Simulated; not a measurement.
# KMnF3 (Pm-3m): a series of runs

The runs below take KMnF3 through single point, with PBE.

Program: an electronic-structure code. These are calculated values, not measurements. Logs are shortened: lines on timing, memory, paths and dates and some standing lists are left out, and cuts for length are marked.

### 1 The structure

Symmetry: Pm-3m, No. 221, cubic system. The conventional cell has a = 4.189 Å, b = 4.189 Å, c = 4.189 Å, α = 90.00°, β = 90.00°, γ = 90.00°. Mn (site symmetry m-3m) is surrounded by 6 F at 2.09 Å. K (site symmetry m-3m) is surrounded by 12 F at 2.96 Å. Around F (site symmetry 4/mmm) lie 2 Mn at 2.09 Å.

### 2 Single point, PBE, collinear spin, ferromagnetic start

Contents of input.yaml:

```yaml
crystal:
  lattice:
    - [4.1893, 0.0, 0.0]
    - [0.0, 4.1893, 0.0]
    - [0.0, 0.0, 4.1893]
  atoms:
    - { symbol: Mn, position: [0.0, 0.0, 0.0], spin: 3.0 }
    - { symbol: K, position: [0.5, 0.5, 0.5] }
    - { symbol: F, position: [0.0, 0.0, 0.5] }
    - { symbol: F, position: [0.0, 0.5, 0.0] }
    - { symbol: F, position: [0.5, 0.0, 0.0] }
hamiltonian:
  xc: pbe
  pseudopotentials: { kind: paw }
magnetization:
  spin_polarized: true
  initial_magnetization: 3.0
  spin_locking: { lock_magnetization: hard }
kpoints:
  mp_grid: { grid: [5, 5, 5] }
scf:
  occupations: { method: fermi_dirac, width: 0.05 }
  lower_state_search: "off"
output:
  forces: true
  stress: true
  eigenvalues: true
```

Potentials or basis: built-in PAW.

On the command line:

```console
> dft run input.yaml --threads 2 --pin off --max-ram 5632MiB --backend cpu --events-out ev --progress --plain --runs-dir out
```

Log:

```text
Warning: output.stress: scf.convergence.dr2_threshold = 1e-7 eV (the SCF's general default) is looser than the 5e-10 eV advised for a printed stress (1e-10 eV for each atom of the cell: 5). What an SCF threshold leaves in a stress goes as its square root, and in the free energy as the threshold itself, and one threshold admits the most on a small cell: of the crystals measured, under no hybrid functional and no lock of the moments, on runs that ended without the residual-converged pass, on stresses that held no estimate of that error, the worst erred by over 100 MPa in a component at 1e-7 eV an atom and by under 5 at 1e-10. Set scf.convergence.dr2_threshold to 5e-10 eV or tighter. The threshold is an SCF's pass mark: one that does not reach it within its budget of iterations ends unconverged, or closes short of it on a stop that the run arms, and scf.convergence.dr2_threshold's page says what that costs each kind of run
Warning: RAYON_NUM_THREADS=2 ignored (pool sized by the plan → 2); use --threads N
Engine: dft, x86_64-unknown-linux-gnu
Pseudopotentials: kind: paw
Pseudopotential: Mn, paw, valence charge 15, recommended cutoff 420 eV (normal), Mn.paw
Pseudopotential: K, paw, valence charge 9, recommended cutoff 420 eV (normal), K.paw
Pseudopotential: F, paw, valence charge 7, recommended cutoff 420 eV (normal), F.paw
Functional definition: PBE
  parameter kappa = 0.804
  parameter beta = 0.06672455060314922
  exchange = pbe_x(kappa = kappa, mu = beta*pi^2/3)
  correlation = pbe_c(beta = beta)
Crystal: 5 atoms, lattice volume = 73.523 Å³
Basis set: ecut = 420 eV, 1419 PW (Γ), exchange–correlation on 60×60×60 points (8 copies of the dense FFT grid, shifted against one another)
Bands: 29, of which v1, the nominal top of the filled ones, is band 23 counted from 1 (22 counted from 0)
Symmetry: 48 space group operations
Space group: Pm-3m (ITA 221), of the structure as read, at distance tolerance 4.2e-5 Å
Magnetic group: BNS 221.92 (UNI 1594), of the structure as read, at distance tolerance 4.2e-5 Å
k-points: 10 of 125
Non-local potential: Mn, projectors of the file, l = 0: 3, l = 1: 2, l = 2: 3, l = 3: 1
Non-local potential: K, projectors of the file, l = 0: 3, l = 1: 2, l = 2: 2
Non-local potential: F, projectors of the file, l = 0: 2, l = 1: 2, l = 2: 1
PAW form: soft (Blöchl's): semilocal exchange-correlation on the pseudo side does not see the compensation charge
PAW one-centre angular grid: Mn, 590 points (default); XC on 64 Gauss nodes
PAW one-centre angular grid: K, 110 points (default); XC on 64 Gauss nodes
PAW one-centre angular grid: F, 110 points (default); XC on 64 Gauss nodes
Initial density: superposition of atomic densities (chi_scale 0.1, normalization cell, long waves kept (reshape's long-wave potential 0.00 eV rms))
Starting moments: Σ|m| = 3 μB on 1 of 5 sites
Initial wavefunctions: pseudopotential atomic-orbital guess
Functional: x = pbe(κ = 0.804, μ = 0.2195149727645171), c = pbe(β = 0.06672455060314922)
SCF iter   1: F=—  HF=-7890.326505 eV  |F-HF|=—  |Δ(HF+E_count)|=         —  Δρ=4.39e-1 (↑1.96e-1 ↓4.39e-1)  dr2=2.96e2  dr2_m=1.03e1  M=3.000 μB ∫|m|=3.006 μB  β_m=0.30  ethr=3.10e-3  ⟨swp⟩=6.4  Hψ=2498  notcnv=0
preconditioner: auto → Kerker (q_TF=auto, 2.514 Å⁻¹)  [metal: Δε(μ)=0.078 eV  Ē_g=13.619 eV  σ=0.050 eV  W_gap=0.37  n_scr=18 (ndim 8)  ℏωp=25.6 eV  f_vac=0.013  D(μ)=7.88/eV (n_scr^D=92)]
spin=Collinear: Kerker preconditioning applied to the charge; magnetization (m = ρ↑ − ρ↓) channel mixes plain (no charge-response kernel on spin).
SCF iter   2: F=—  HF=-7867.779664 eV  |F-HF|=—  |Δ(HF+E_count)|=    2.25e1  Δρ=1.10e-1 (↑8.25e-2 ↓1.10e-1)  dr2=1.53e1  dr2_m=4.21e-1  M=3.000 μB ∫|m|=3.043 μB  β_m=0.27  ethr=3.10e-3  ⟨swp⟩=4.2  Hψ=1854  notcnv=0  defer=4
SCF iter   3: F=—  HF=-7864.937976 eV  |F-HF|=—  |Δ(HF+E_count)|=    2.84e0  Δρ=5.87e-2 (↑3.38e-2 ↓5.87e-2)  dr2=2.64e0  dr2_m=3.85e-1  M=3.000 μB ∫|m|=3.027 μB  β_m=0.63  ethr=3.10e-3  ⟨swp⟩=3.4  Hψ=1364  notcnv=0  defer=3
SCF iter   4: F=—  HF=-7864.608003 eV  |F-HF|=—  |Δ(HF+E_count)|=   3.30e-1  Δρ=1.18e-2 (↑1.18e-2 ↓8.68e-3)  dr2=3.54e-1  dr2_m=8.03e-3  M=3.000 μB ∫|m|=3.058 μB  β_m=0.68  ethr=3.10e-3  ⟨swp⟩=3.8  Hψ=1479  notcnv=0  defer=4
SCF iter   5: F=—  HF=-7864.591468 eV  |F-HF|=—  |Δ(HF+E_count)|=   1.65e-2  Δρ=5.68e-3 (↑4.83e-3 ↓5.68e-3)  dr2=7.19e-2  dr2_m=9.05e-3  M=3.000 μB ∫|m|=3.067 μB  β_m=0.77  ethr=7.86e-4  ⟨swp⟩=3.6  Hψ=1249  notcnv=0  defer=4
SCF iter   6: F=—  HF=-7864.581061 eV  |F-HF|=—  |Δ(HF+E_count)|=   1.04e-2  Δρ=4.03e-3 (↑3.55e-3 ↓4.03e-3)  dr2=3.78e-2  dr2_m=3.67e-3  M=3.000 μB ∫|m|=3.065 μB  β_m=0.83  ethr=1.60e-4  ⟨swp⟩=4.4  Hψ=1241  notcnv=0  defer=4
SCF iter   7: F=—  HF=-7864.574554 eV  |F-HF|=—  |Δ(HF+E_count)|=   6.51e-3  Δρ=3.23e-3 (↑1.14e-3 ↓3.23e-3)  dr2=1.26e-2  dr2_m=1.04e-3  M=3.000 μB ∫|m|=3.065 μB  β_m=0.92  ethr=8.39e-5  ⟨swp⟩=3.1  Hψ=1047  notcnv=0  defer=4
SCF iter   8: F=—  HF=-7864.571833 eV  |F-HF|=—  |Δ(HF+E_count)|=   2.72e-3  Δρ=1.23e-3 (↑3.25e-4 ↓1.23e-3)  dr2=1.43e-3  dr2_m=2.06e-4  M=3.000 μB ∫|m|=3.063 μB  β_m=0.96  ethr=2.81e-5  ⟨swp⟩=2.6  Hψ=966  notcnv=0  defer=4
SCF iter   9: F=—  HF=-7864.571733 eV  |F-HF|=—  |Δ(HF+E_count)|=   9.98e-5  Δρ=6.67e-4 (↑1.30e-4 ↓6.67e-4)  dr2=3.38e-4  dr2_m=8.08e-5  M=3.000 μB ∫|m|=3.062 μB  β_m=0.98  ethr=3.17e-6  ⟨swp⟩=1.5  Hψ=609  notcnv=0  defer=4
SCF iter  10: F=—  HF=-7864.571714 eV  |F-HF|=—  |Δ(HF+E_count)|=   1.95e-5  Δρ=5.64e-5 (↑5.64e-5 ↓3.08e-5)  dr2=2.83e-6  dr2_m=3.78e-7  M=3.000 μB ∫|m|=3.062 μB  β_m=0.99  ethr=7.51e-7  ⟨swp⟩=2.2  Hψ=886  notcnv=0  defer=4
SCF iter  11: F=—  HF=-7864.571714 eV  |F-HF|=—  |Δ(HF+E_count)|=   1.78e-7  Δρ=7.84e-6 (↑7.08e-6 ↓7.84e-6)  dr2=1.22e-7  dr2_m=3.15e-9  M=3.000 μB ∫|m|=3.062 μB  β_m=0.99  ethr=6.28e-9  ⟨swp⟩=2.0  Hψ=1014  notcnv=0  defer=4
SCF iter  12: F=-7864.571714 eV  HF=-7864.571714 eV  |F-HF|=2.49e-8  |Δ(HF+E_count)|=   3.56e-7  Δρ=2.36e-6 (↑2.36e-6 ↓2.20e-6)  dr2=1.30e-8  dr2_m=2.24e-10  M=3.000 μB ∫|m|=3.062 μB  ethr=2.22e-10  ⟨swp⟩=6.5  Hψ=2282  notcnv=0
SCF 1 converged in 12 iterations: F = -7864.571714 eV  dr2 = 1.30e-8
SCF converged after 12 iterations
Stability checked in part: among states of this total moment the steps that led to this state did not find it unstable. No probe was made; neither looks for a lower state of another moment (fixed_total_moment; see scf.lower_state_search)
Magnetization: 3.0000 μB (24.0000 up, 21.0000 down)
Absolute magnetization: 3.0666 μB (∫|ρ↑−ρ↓|, with the PAW one-centre terms)
Spin contamination: 0.0167 ħ² per cell (⟨S²⟩ above its minimum at these occupations)
Per-site moments (μB) at R_I (Å): [(2.582943039768195, 0.8640431250000001), (-0.001175395231363321, 1.2219415058502314), (0.022482150044654526, 0.8640431250000001), (0.022482150044654543, 0.8640431250000001), (0.022482150044654408, 0.8640431250000001)]
Free energy (F): -7864.571714 eV
Harris-Foulkes:  -7864.571714 eV  (|F-HF|=2.49e-8)
Internal energy: -7864.529050 eV  (E = F + TS)
E sigma→0 (E₀):  -7864.550382 eV
Entropy (-TS):   -0.042664 eV (-8.533 meV/atom)
Fermi energy:    7.695819 (↑ 6.962486, ↓ 8.429152) eV
--- Per-component energies (eV) ---
  E_band       = -522.416804
  E_kinetic    = 1174.073163
  E_local      = -4949.484187  (includes V_loc(G=0)·N_el)
  E_nonlocal   = 484.831356
  E_hartree    = 1958.281827
  E_xc         = -485.394213
  E_vxc        = -613.268721  (∫ρ·V_xc dr)
  E_paw        = -2689.153828  (= ΣΔE_a)
  E_vpaw       = -535.139690  (= ΣTr[D̂ρ^β])
  E_aug_tail   = 0.006132  (compensation charges beyond the density's cutoff)
  E_ewald      = -3357.689299
  E_smearing   = -0.042664  (= −TS)
  E_closure    = 0.000000  (closes the sum)
  Σ components = -7864.571714   (vs F -7864.571714, Δ=0.00e0)
--- Forces (eV/Å), atoms counted from 1 ---
  atom   1  Mn    -0.00000000     0.00000000    -0.00000000
  atom   2  K      0.00000000    -0.00000000     0.00000000
  atom   3  F      0.00000000     0.00000000    -0.00000000
  atom   4  F      0.00000000    -0.00000000    -0.00000000
  atom   5  F      0.00000000    -0.00000000    -0.00000000
  max |Σ_I F_I| component: 4.72e-29 eV/Å
--- Stress (GPa, compression-positive) ---
       -4.166028       0.000000       0.000000
        0.000000      -4.166028       0.000000
        0.000000       0.000000      -4.166028
  P = ⅓ Tr σ = -4.1660 GPa (-41.660 kbar)
--- Band table (eV; the first three rows and the last of 20) ---
  k-point 0 ↑: bands = ["-73.2474", "-42.0313", "-42.0313", "-42.0313", "-23.2942", "-17.3908", "-16.9792", "-16.9792", "-6.7670", "-6.7670", "-6.7670", "0.3725", "0.3725", "0.3725", "1.8888", "1.8888", "1.8888", "2.0532", "2.0532", "2.0532", "5.4629", "5.4629", "5.4629", "6.1406", "6.1406", "8.8378", "12.5818", "12.5818", "14.8657"]
  k-point 1 ↑: bands = ["-73.2474", "-42.0323", "-42.0312", "-42.0312", "-23.2900", "-17.3548", "-16.9940", "-16.9777", "-6.7720", "-6.7577", "-6.7577", "0.1633", "0.4110", "0.4110", "1.6960", "1.7579", "1.7579", "1.8302", "1.9919", "1.9919", "5.4701", "5.6476", "5.6476", "6.1432", "6.5267", "9.4756", "12.8284", "12.8424", "14.8059"]
  k-point 2 ↑: bands = ["-73.2474", "-42.0338", "-42.0312", "-42.0312", "-23.2832", "-17.2910", "-17.0232", "-16.9751", "-6.7799", "-6.7426", "-6.7426", "-0.1893", "0.4922", "0.4922", "1.2880", "1.5046", "1.5046", "1.7385", "1.9376", "1.9376", "5.4819", "5.9270", "5.9270", "6.1470", "6.9688", "11.0235", "12.5290", "13.2944", "14.7132"]
  k-point 9 ↓: bands = ["-70.1485", "-39.0001", "-39.0001", "-39.0001", "-23.2692", "-17.0235", "-16.9800", "-16.9800", "-6.8605", "-6.8605", "-6.8416", "-0.7328", "0.5543", "0.5543", "0.8622", "0.9428", "0.9428", "2.3532", "2.3532", "2.3972", "8.8177", "8.8319", "8.8319", "10.2635", "10.2635", "12.6613", "13.0172", "13.0172", "15.1141"]
```

Wall time 1.5 s (2 threads of Intel Xeon Platinum 8488C (Sapphire Rapids), shared host); peak memory 0.4 GiB.

What came out:

* Free energy: -7864.5717 eV
* Pressure: -4.2 GPa
* Net moment: 3.00 μB per cell
* Absolute moment: 3.07 μB per cell
* Site moments: Mn +2.58; K -0.00; F +0.02 μB

Caveat: the pressure holds a Pulay correction of +0.5 GPa for the finite cutoff; the total moment is fixed, so each spin has its own Fermi level; a cell with one magnetic atom can't hold antiferromagnetic order, which such compounds often take; the thresholds are loose for stress.

### 3 Single point, PBE, collinear spin, ferromagnetic start

Edit input.yaml of step 2 so:

```diff
@@ -6,3 +6,3 @@
   atoms:
-    - { symbol: Mn, position: [0.0, 0.0, 0.0], spin: 3.0 }
+    - { symbol: Mn, position: [0.0, 0.0, 0.0], spin: 4.0 }
     - { symbol: K, position: [0.5, 0.5, 0.5] }
@@ -16,3 +16,3 @@
   spin_polarized: true
-  initial_magnetization: 3.0
+  initial_magnetization: 4.0
   spin_locking: { lock_magnetization: hard }
@@ -27 +27,5 @@
   eigenvalues: true
+  write_density: true
+  write_potential: true
+  elf: true
+  volumetric_format: npy
```

Potentials or basis: built-in PAW.

On the command line:

```console
> dft run input.yaml --threads 2 --pin off --max-ram 5632MiB --backend cpu --events-out ev --progress --plain --runs-dir out
```

Wall time 1.8 s (2 threads of Intel Xeon Platinum 8488C (Sapphire Rapids), shared host); peak memory 0.41 GiB.

Results (log left out):

```yaml
Free_energy: -7865.3550 eV
Pressure: -1.1 GPa
Net_moment: 4.00 μB per cell
Absolute_moment: 4.02 μB per cell
Site_moments: Mn +3.39; K -0.00; F +0.04 μB
```

Caveat: the pressure holds a Pulay correction of +0.5 GPa for the finite cutoff; the total moment is fixed, so each spin has its own Fermi level; a cell with one magnetic atom can't hold antiferromagnetic order, which such compounds often take; the thresholds are loose for stress.

### 4 Single point, PBE, collinear spin, ferromagnetic start

Edit input.yaml of step 3 so:

```diff
@@ -6,3 +6,3 @@
   atoms:
-    - { symbol: Mn, position: [0.0, 0.0, 0.0], spin: 4.0 }
+    - { symbol: Mn, position: [0.0, 0.0, 0.0], spin: 5.0 }
     - { symbol: K, position: [0.5, 0.5, 0.5] }
@@ -16,3 +16,3 @@
   spin_polarized: true
-  initial_magnetization: 4.0
+  initial_magnetization: 5.0
   spin_locking: { lock_magnetization: hard }
@@ -27,5 +27 @@
   eigenvalues: true
-  write_density: true
-  write_potential: true
-  elf: true
-  volumetric_format: npy
```

On the command line:

```console
> dft run input.yaml --threads 2 --pin off --max-ram 5632MiB --backend cpu --events-out ev --progress --plain --runs-dir out
```

Wall time 1.4 s (2 threads of Intel Xeon Platinum 8488C (Sapphire Rapids), shared host); peak memory 0.39 GiB.

The run converged. Its results:

```
Free energy     : -7866.1317 eV
Pressure        : 3.1 GPa
Net moment      : 5.00 μB per cell
Absolute moment : 5.01 μB per cell
Site moments    : Mn +4.16; K +0.00; F +0.08 μB
```

Caveat: the pressure holds a Pulay correction of +0.5 GPa for the finite cutoff; the total moment is fixed, so each spin has its own Fermi level; a cell with one magnetic atom can't hold antiferromagnetic order, which such compounds often take; the thresholds are loose for stress.

### 5 The runs side by side

```tsv
fixed moment (μB)	pressure (GPa)	moment (μB)
3.0	-4.2	3.00
4.0	-1.1	4.00
5.0	3.1	5.00
```

Alike in all rows: task single point; level PBE; potentials or basis built-in PAW; spin collinear, ferromagnetic start; cell as given; k mesh 5 × 5 × 5; cutoff (eV) 420; smearing fermi-dirac 0.05 eV.

Caveats: the total moment is fixed, so each spin has its own Fermi level; a cell with one magnetic atom can't hold antiferromagnetic order, which such compounds often take; the thresholds are loose for stress.

Total energies depend on the potentials used, so only differences within one code and one set of settings carry meaning.
